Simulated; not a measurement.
Here is a calculation.

File input.yaml:

```yaml
crystal:
  lattice:
    - [3.196, 0.0, 0.0]
    - [0.0, 3.196, 0.0]
    - [0.0, 0.0, 3.196]
  atoms:
    - { symbol: In, position: [0.5, 0.5, 0.5] }
    - { symbol: Rh, position: [0.0, 0.0, 0.0] }
hamiltonian:
  xc: rpbe
  pseudopotentials: { kind: paw }
kpoints:
  mp_grid: { grid: [8, 8, 8] }
  band_path:
    path:
      - [[0.0, 0.0, 0.0], [0.0, 0.5, 0.0], [0.5, 0.5, 0.0], [0.0, 0.0, 0.0], [0.5, 0.5, 0.5], [0.0, 0.5, 0.0]]
      - [[0.5, 0.5, 0.0], [0.5, 0.5, 0.5]]
    npoints: 14
scf:
  occupations: { method: fermi_dirac, width: 0.05 }
  n_extra_bands: 6
output:
  forces: true
  stress: true
  eigenvalues: true
  fatbands: false
```

Potentials or basis: built-in PAW.

The run is started by

```sh
$ dft run input.yaml --threads 2 --pin off --max-ram 5632MiB --backend cpu --events-out ev --progress --plain --runs-dir out
```

Task: What does it give for the pressure?

Result: 10.1 GPa.

Task: Predict the band gap on the k mesh.

Result: None (metal or under the smearing width).

Levels at the corners of the path, in eV from the Fermi level:
| point | band 13 | band 14 | band 15 | band 16 | band 17 | band 18 |
| --- | --- | --- | --- | --- | --- | --- |
| Γ | -1.26 | -1.26 | -1.26 | 4.62 | 4.62 | 4.62 |
| X | -2.65 | -2.65 | -1.37 | 0.03 | 10.06 | 10.82 |
| M | -2.34 | -1.83 | -1.83 | -0.55 | 2.94 | 3.64 |
| Γ | -1.26 | -1.26 | -1.26 | 4.62 | 4.62 | 4.62 |
| R | -0.49 | -0.49 | 0.38 | 4.26 | 4.26 | 4.26 |
| X | -2.65 | -2.65 | -1.37 | 0.03 | 10.06 | 10.82 |
| M | -2.34 | -1.83 | -1.83 | -0.55 | 2.94 | 3.64 |
| R | -0.49 | -0.49 | 0.38 | 4.26 | 4.26 | 4.26 |

Caveat: spin-orbit coupling is left out, which moves the levels of the heavy elements; the PAW data sets come from PBE, with cores solved anew for the run's functional, which leaves a small shift of forces and pressure.

Timing: the RPBE band structure behind this (2 atoms in its input) took 3.5 s (wall time) on 2 threads of Intel Xeon at 2.5 GHz (Skylake/Cascade Lake), with a peak memory of 0.33 GiB. The host was shared, and the program was a development build.
